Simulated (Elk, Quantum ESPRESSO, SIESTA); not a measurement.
## GaN: 3 runs at one level of theory

```
Ga N
1.0
     0.00000    2.25350    2.25350
     2.25350    0.00000    2.25350
     2.25350    2.25350    0.00000
Ga N
1 1
Direct
  0.00000 0.00000 0.00000
  0.25000 0.25000 0.25000
```

The cell is a database's computed one, not the measured one.

Alike in all runs: task equation of state; functional LDA; k mesh 10 × 10 × 10; occupations fermi-dirac, width 0.05 eV; no spin polarisation; no spin-orbit coupling. LDA stands for any of its common fits.

| program and potentials | plane-wave cutoff (eV) | notes | equilibrium volume (Å³/atom) | bulk modulus (GPa) |
| --- | --- | --- | --- | --- |
| Elk, all-electron APW+lo, large basis | - | - | 11.08 | 201.7 |
| Quantum ESPRESSO, PseudoDojo 0.4.1 SR LDA standard | 1143 | - | 11.04 | 202.8 |
| SIESTA, files PseudoDojo sr-lda-0.4.1-standard, DZP (energy shift 0.003 Ry; two zetas on semicore shells) | - | atomic basis | 11.19 | 205.2 |

The equilibrium volume spans 11.04 (Quantum ESPRESSO, PseudoDojo 0.4.1 SR LDA standard) to 11.19 Å³/atom (SIESTA, files PseudoDojo sr-lda-0.4.1-standard, DZP (energy shift 0.003 Ry; two zetas on semicore shells)), with all-electron results at 11.08. The bulk modulus spans 201.7 (Elk, all-electron APW+lo, large basis) to 205.2 GPa (SIESTA, files PseudoDojo sr-lda-0.4.1-standard, DZP (energy shift 0.003 Ry; two zetas on semicore shells)), with all-electron results at 201.7. Rows in atomic bases carry the error of their basis and grid, which can be large.

The functional is the same throughout but for its coding, so the spread measures potentials, basis and numerics; runs on potential files found faulty are left out.

The all-electron and plane-wave results nearly coincide, so the pseudopotential reproduces the compression behaviour of zinc-blende GaN well. The atomic-basis run departs further, and because it shares its potential files with the plane-wave run, its larger volume probably reflects the finite orbital basis or the integration grid rather than the treatment of the core. It also breaks the usual pairing of larger volume with softer lattice: it has both the largest volume and the highest bulk modulus. This suggests that basis incompleteness changes with strain and so alters the curvature of the energy curve as well as shifting its minimum.

The high stiffness common to all three runs comes from short, strongly polar covalent Ga–N bonds. Nitrogen's 2p shell has no p core beneath it and is therefore compact, allowing close approach and strong overlap with the Ga 4s and 4p states, while repulsion involving the filled Ga 3d shell resists compression. The results don't establish the stability of this cubic polymorph relative to wurtzite, the usual ground state.

Wall times with 2 atoms in the input: LDA equation of state in Quantum ESPRESSO, 2.3 min on one thread of Arm Neoverse V1. The times give a sense of scale. The hosts were shared with other jobs. Quantum ESPRESSO was version 7.5.
